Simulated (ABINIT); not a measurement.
Here is an ABINIT 10.8.3 (patched build) calculation.

The input run.abi:

```
# Datasets: ground state, then fixed potential
ndtset 2

# Pseudopotentials
pp_dirpath "./"
pseudos "Se.LDA_PW-JTH.xml, Mg.LDA_PW-JTH.xml"

# Structure
acell 7.9774168772 7.9774168773 12.8817297676
rprim
     1.0000000000     0.0000000000     0.0000000000
    -0.5000000000     0.8660254038     0.0000000000
     0.0000000000     0.0000000000     1.0000000000
ntypat 2
znucl 34 12
natom 4
typat 1 1 2 2
xred
     0.3333333333     0.6666666667     0.3766877600
     0.6666666667     0.3333333333     0.8766877600
     0.3333333333     0.6666666667     0.9983122400
     0.6666666667     0.3333333333     0.4983122400

# Plane-wave basis
ecut 625.861884 eV
pawecutdg 45.0

# Exchange and correlation
ixc -208012
usekden 1
pawxcdev 0

# Bands and occupations
occopt 3
tsmear 0.05 eV

# SCF cycle
nstep 100
diemix 0.3
optforces 0
optstress 0

# Output
iomode 3
prtwf 0
prteig 0
prtebands 0
enunit 1
prtden1 1
prtkden1 1

# Dataset 1
kptopt1 1
ngkpt1 6 6 3
nshiftk1 1
shiftk1 0.0 0.0 0.0
nband1 20
tolvrs1 1.0e-7

# Dataset 2: bands along G-M-K-G-A-L-H-A
iscf2 -2
getden2 1
getkden2 1
nband2 26
nbdbuf2 4
tolwfr2 1.0e-11
kptopt2 -7
ndivsm2 5
prteig2 1
kptbounds2
     0.0000000000     0.0000000000     0.0000000000
     0.5000000000     0.0000000000     0.0000000000
     0.3333333333     0.3333333333     0.0000000000
     0.0000000000     0.0000000000     0.0000000000
     0.0000000000     0.0000000000     0.5000000000
     0.5000000000     0.0000000000     0.5000000000
     0.3333333333     0.3333333333     0.5000000000
     0.0000000000     0.0000000000     0.5000000000
```

Potentials or basis: JTH PAW LDA v2.0.

The run is started by

```bash
$ abinit run.abi > log 2>&1
```

Question: Estimate the band gap on the k mesh.

Answer: 4.23 eV, direct.

Question: Estimate the band gap along the path.

Answer: 4.23 eV, direct.

Levels at the corners of the path, in eV from the valence-band top:
```
point  band 12  band 13  band 14  band 15  band 16  band 17  band 18  band 19  band 20  band 21
    Γ    -0.46    -0.46    -0.06    -0.06     0.00     4.23     5.22     7.75     7.75     8.19
    M    -2.18    -1.66    -1.07    -0.79    -0.39     5.38     5.89     6.31     7.78     8.98
    K    -2.05    -2.05    -1.18    -1.18    -1.18     5.64     7.87     7.87     7.95     8.31
    Γ    -0.46    -0.46    -0.06    -0.06     0.00     4.23     5.22     7.75     7.75     8.19
    A    -1.66    -0.27    -0.27    -0.27    -0.27     5.51     5.51     7.90     7.90     7.90
    L    -2.72    -0.76    -0.76    -0.73    -0.73     5.33     5.33     6.61     6.61     9.47
    H    -2.47    -1.67    -1.67    -0.50    -0.50     6.17     6.17     7.20     7.20     8.88
    A    -1.66    -0.27    -0.27    -0.27    -0.27     5.51     5.51     7.90     7.90     7.90
```

Caveat: the constant c of TB-mBJ comes from the pseudo density here, which moves gaps by up to 0.3 eV between sets of potentials.

Time and hardware: the TB-mBJ band structure behind this (4 atoms in its input) took 12 min of wall time on one thread of Arm Neoverse V1. The host was shared with other jobs, which can slow a run.
